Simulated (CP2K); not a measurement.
The system is GeSe.

```
Se Ge
1.0
     3.97175    0.00000    0.00000
     1.98588    3.43964    0.00000
     1.98588    1.14655    3.24292
Se Ge
1 1
Direct
  0.50000 0.50000 0.50000
  0.00000 0.00000 0.00000
```

Measurements of this composition are mostly on another form, of space group No. 62.

Base run:

| Quantity | Value |
| --- | --- |
| Program | CP2K 2026.2 |
| Functional | PBE |
| Potentials or basis | POTENTIAL_UZH Se GTH-PBE-q6, Ge GTH-PBE-q4; TZVP-MOLOPT-PBE-GTH basis |
| Density cutoff | 6123 eV |
| k mesh | 8 × 8 × 8 |
| Occupations | gaussian, width 0.1 eV |
| Spin | no spin polarisation |

Its results: band gap on the k mesh 0.17 eV, direct; pressure 1.8 GPa.

**Question.** The run is repeated on the same cell with these changes: functional from PBE to PBEsol; occupations from gaussian, width 0.1 eV to gaussian, width 0.02 eV. What comes out?

**Answer.** Band gap on the k mesh 0.28 eV, direct; pressure -0.1 GPa.

Caveats: the basis of atomic orbitals isn't converged, which shifts pressures, moduli and gaps; the potentials were made for another functional, which shifts forces and pressure (some runs).

A k mesh can miss the band edges.

Wall-clock times with 2 atoms in the input: PBE single point, 11 s; PBEsol single point, 11 s. They ran on one thread of Arm Neoverse V2. Launch command: `OMP_NUM_THREADS=1 cp2k.psmp -i gese_scf.inp -o gese_scf.out`. This isn't a like-for-like benchmark. The hosts were shared with other jobs, which can slow a run.
